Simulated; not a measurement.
Input and command of a plane-wave DFT calculation:

```yaml
crystal:
  lattice:
    - [1.87066334, -2.18115272, 0.0]
    - [1.87066334, 2.18115272, 0.0]
    - [0.0, 0.0, 3.74687499]
  atoms:
    - { symbol: Ti, position: [0.5, 0.5, 0.0] }
    - { symbol: Si, position: [0.0, 0.0, 0.5] }
basis:
  ecutwfc: 420
kpoints:
  mp_grid: { grid: [18, 18, 12] }
hamiltonian:
  xc: pbe
scf:
  occupations: { method: gaussian, width: 0.15 }
output:
  forces: true
  stress: true
  eigenvalues: true
  write_density: true
  write_potential: true
  elf: true
  volumetric_format: npy
```

```bash
dft run input.yaml --threads 1 --pin off --max-ram 2560MiB --backend cpu --events-out ev --progress --plain --runs-dir out
```

Processor: Arm Neoverse V1, 1 thread, on a host shared with other jobs.

Question: Estimate time, memory and problem size.

Answer: About 15 s on 1 thread of Arm Neoverse V1, with other jobs on the host, peak memory 0.48 GiB. It solves 12 bands at 637 k points (the mesh reduced by the symmetry that the task leaves, which can be less than the crystal's) with about 589 plane waves, in 6 SCF iterations.
